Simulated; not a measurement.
Structure from Materials Project entry mp-8002 (possibly hypothetical), not relaxed further.

An input for LiGaO₂ and the output that it gave: DFT, PBEsol, all-electron LAPW, scalar-relativistic.

Command: `dft run input.yaml --threads 1 --pin off --max-ram 3072MiB --backend cpu --events-out ev --progress --plain --runs-dir out` The run took about 65 s on 1 thread of a shared machine.

```yaml
crystal:
  lattice:
    - [1.4752080339, 0.8517117555, 4.8847005791]
    - [-1.4752080339, 0.8517117555, 4.8847005791]
    - [0.0, -1.703423511, 4.8847005791]
  atoms:
    - { symbol: Li, position: [0.0, 0.0, 0.0] }
    - { symbol: Ga, position: [0.5, 0.5, 0.5] }
    - { symbol: O, position: [0.758523, 0.758523, 0.758523] }
    - { symbol: O, position: [0.241477, 0.241477, 0.241477] }
kpoints:
  mp_grid: { grid: [9, 9, 9] }
  band_path:
    path:
      - [0.0, 0.0, 0.0]
      - [0.5, 0.5, 0.5]
      - [0.8130649958, 0.1869350042, 0.5]
      - [0.5, -0.1869350042, 0.1869350042]
      - [0.5, 0.0, 0.0]
      - [0.0, 0.0, 0.0]
      - [0.3434675021, -0.3434675021, 0.0]
      - [0.6565324979, 0.0, 0.3434675021]
      - [0.5, 0.0, 0.5]
    npoints: 8
scf:
  occupations: { method: fermi_dirac, width: 0.01 }
hamiltonian:
  xc: pbesol
  pseudopotentials: { kind: all_electron, lapw: { basis_error: 0.0005 } }
output:
  forces: true
  stress: true
  eigenvalues: true
  populations: true
  dos: { projected: true, de: 0.2, e_range: [-14, 8] }
```

The log:

```
Li: projections on atomic orbitals take those of the free atom 1s2 2s1, of charge +0.00 (hamiltonian.pseudopotentials.projection_atoms)
Ga: projections on atomic orbitals take those of the free atom 1s2 2s2 2p6 3s2 3p6 3d10 4s2 4p1, of charge +0.00 (hamiltonian.pseudopotentials.projection_atoms)
O: projections on atomic orbitals take those of the free atom 1s2 2s2 2p4, of charge +0.00 (hamiltonian.pseudopotentials.projection_atoms)
LAPW: plane waves up to 10.705 Å⁻¹, error target 5.0e-4 eV per atom; small_component_spin mean_spin; Li in spheres of 1.112 Å, 3 of its electrons in bands, Dirac shells []; O in spheres of 0.913 Å, 8 of its electrons in bands, Dirac shells []; Ga in spheres of 1.112 Å, 21 of its electrons in bands, Dirac shells []
Engine: dft
Pseudopotentials: kind: all_electron
Pseudopotential: Li, LAPW, valence charge 3, Koelling and Harmon's equation, gaussian nucleus
Pseudopotential: Ga, LAPW, valence charge 21, Koelling and Harmon's equation, gaussian nucleus
Pseudopotential: O, LAPW, valence charge 8, Koelling and Harmon's equation, gaussian nucleus
Functional definition: PBEsol
  exchange = pbesol_x
  correlation = pbesol_c
Crystal: 4 atoms, lattice volume = 36.824 Å³
Basis set: ecut = 436.5762711934995 eV, 737 PW (Γ), FFT grids on a1−a3, a2−a3, a3, exchange–correlation at level 2
Bands: 24, of which v1, the nominal top of the filled ones, is band 20 counted from 1 (19 counted from 0)
Symmetry: 12 space group operations
Space group: R-3m (ITA 166), of the structure as read, at distance tolerance 3.3e-5 Å
k-points: 85 of 729
Non-local potential: Li, projectors of the file, none
Non-local potential: Ga, projectors of the file, none
Non-local potential: O, projectors of the file, none
Initial density: superposition of atomic densities (chi_scale 0.1, normalization cell, long waves kept (reshape's long-wave potential 0.22 eV rms))
Initial wavefunctions: plane waves of lowest kinetic energy (no species holds an atomic orbital)
Functional: x = pbesol(κ = 0.804, μ = 0.12345679012345678), c = pbesol(β = 0.046)
iter 1 solved again at ethr=1.40e-2 eV; its pass at ethr=1.00e-1 eV (dr2=5.59e0 eV) is discarded
SCF iter   1: F=—  HF=-57152.343370 eV  |F-HF|=—  |Δ(HF+E_count)|=         —  Δρ=1.12e-1  dr2=5.58e0  ethr=1.40e-2  ⟨swp⟩=2.0  Hψ=13523  notcnv=0
preconditioner: auto → none  [insulator: Δε(μ)=5.199 eV  Ē_g=17.419 eV  σ=0.010 eV  W_gap=1.00  n_scr=16 (ndim 8)  ℏωp=31.2 eV  f_vac=0.000  D(μ)=0.00/eV (n_scr^D=0)  ε∞_Penn≈4.2]
iter 2 solved again at ethr=1.28e-3 eV; its pass at ethr=1.40e-2 eV (dr2=5.11e-1 eV) is discarded
SCF iter   2: F=—  HF=-57150.399485 eV  |F-HF|=—  |Δ(HF+E_count)|=    1.94e0  Δρ=3.87e-2  dr2=5.11e-1  ethr=1.28e-3  ⟨swp⟩=2.0  Hψ=11142  notcnv=0
SCF iter   3: F=—  HF=-57149.691683 eV  |F-HF|=—  |Δ(HF+E_count)|=   7.08e-1  Δρ=1.47e-2  dr2=8.03e-2  ethr=1.28e-3  ⟨swp⟩=3.0  Hψ=6899  notcnv=0
SCF iter   4: F=—  HF=-57149.681721 eV  |F-HF|=—  |Δ(HF+E_count)|=         —  Δρ=2.33e-3  dr2=2.49e-3  ethr=2.01e-4  ⟨swp⟩=3.0  Hψ=6350  notcnv=0
the basis was enlarged: its passes take 490.2 KiB over the memory plan, 1 of 1 planned eigensolver slots
SCF iter   5: F=—  HF=-57149.676457 eV  |F-HF|=—  |Δ(HF+E_count)|=   5.26e-3  Δρ=6.22e-4  dr2=1.59e-4  ethr=6.23e-6  ⟨swp⟩=3.0  Hψ=6409  notcnv=0
SCF iter   6: F=—  HF=-57149.676400 eV  |F-HF|=—  |Δ(HF+E_count)|=   5.71e-5  Δρ=2.78e-4  dr2=3.03e-5  ethr=3.97e-7  ⟨swp⟩=3.0  Hψ=6329  notcnv=0
SCF iter   7: F=—  HF=-57149.676408 eV  |F-HF|=—  |Δ(HF+E_count)|=   8.27e-6  Δρ=4.40e-5  dr2=1.86e-6  ethr=7.56e-8  ⟨swp⟩=3.0  Hψ=6026  notcnv=0
SCF iter   8: F=-57149.676407 eV  HF=-57149.676407 eV  |F-HF|=6.37e-9  |Δ(HF+E_count)|=   3.92e-7  Δρ=1.16e-5  dr2=7.16e-8  ethr=4.64e-9  ⟨swp⟩=3.0  Hψ=6187  notcnv=0
SCF 1 converged in 8 iterations: F = -57149.676407 eV  dr2 = 7.16e-8
NSCF: frozen V_eff on 65 k-points
SCF converged after 8 iterations
Free energy (F): -57149.676407 eV
Harris-Foulkes:  -57149.676407 eV  (|F-HF|=6.37e-9)
Internal energy: -57149.676407 eV  (E = F + TS)
E sigma→0 (E₀):  -57149.676407 eV
Fermi energy:    9.691768 eV
--- Per-component energies (eV) ---
  E_band       = -2825.365497
  E_kinetic    = 58168.055868
  E_xc         = -2523.345631
  E_electrostatic = -112794.386644  (all electrons and nuclei)
  E_smearing   = -0.000000  (= −TS)
  E_closure    = 0.000000  (closes the sum)
  E_atoms      = -57125.777981  (free atoms, spherical and without spin; not in F)
  Σ components = -57149.676407   (vs F -57149.676407, Δ=0.00e0)
  Basis errors (estimates in eV, not in F): energy 1.5e-4 per atom: plane waves 1.3e-4 (7.4e-5 summed), levels above the bands 0.0e0, relativity 2.2e-8, radial functions 2.2e-5, core shells 1.5e-10; eigenvalues (radial functions only) 6.5e-6; not estimated: angular momenta, meshes, grids; target (lapw.basis_error) 5.0e-4; muffin-tin radii Li 1.112 Å, O 0.913 Å, Ga 1.112 Å
--- Forces (eV/Å), atoms counted from 1 ---
  atom   1  Li     0.00000000     0.00000000     0.00000000
  atom   2  Ga    -0.00000000    -0.00000000     0.00000000
  atom   3  O      0.00000000    -0.00000000     0.24461355
  atom   4  O     -0.00000000     0.00000000    -0.24461355
  max |Σ_I F_I| component: 8.14e-30 eV/Å
--- Stress (GPa, compression-positive) ---
       -6.496992      -0.000000      -0.000000
       -0.000000      -6.496992       0.000000
       -0.000000       0.000000      -5.439778
  P = ⅓ Tr σ = -6.1446 GPa (-61.446 kbar)
--- Band table (eV; the first three rows and the last of 85) ---
  k-point 0: bands = ["-494.0836", "-494.0836", "-132.9028", "-83.8320", "-83.8188", "-83.8188", "-34.3516", "-10.1866", "-8.3868", "-4.6591", "-4.6591", "-4.6092", "-4.3981", "-4.3981", "3.1268", "7.4709", "7.4709", "7.6444", "7.6543", "7.6543", "11.5224", "14.5131", "20.1396", "20.9935"]
  k-point 1: bands = ["-494.0836", "-494.0836", "-132.9028", "-83.8319", "-83.8193", "-83.8190", "-34.3489", "-10.0449", "-8.3970", "-4.6294", "-4.6073", "-4.5794", "-4.4027", "-4.3764", "3.1829", "6.6127", "7.1339", "7.2054", "7.6758", "7.6923", "12.2310", "15.2089", "19.6644", "20.5554"]
  k-point 2: bands = ["-494.0836", "-494.0836", "-132.9027", "-83.8318", "-83.8203", "-83.8192", "-34.3421", "-9.6581", "-8.4247", "-4.5840", "-4.5679", "-4.4978", "-4.3983", "-4.2090", "3.2643", "5.1396", "6.1397", "6.7217", "7.5601", "7.6243", "13.5218", "16.4816", "18.5645", "20.0427"]
  k-point 84: bands = ["-494.0836", "-494.0836", "-132.9028", "-83.8319", "-83.8193", "-83.8190", "-34.3488", "-9.9345", "-8.5750", "-4.6288", "-4.6100", "-4.5629", "-4.4025", "-4.3812", "3.8960", "6.1055", "6.7827", "7.1038", "7.4108", "7.7909", "13.2162", "15.3614", "19.8899", "20.3447"]
--- Löwdin populations: 4 sites ---
  site symbol       q [e]
     0     Li      2.2270
     1     Ga     30.1069
     2      O      8.7741
     3      O      8.7741
  spilling = 0.002358 (of n_electrons = 50.000000)
```
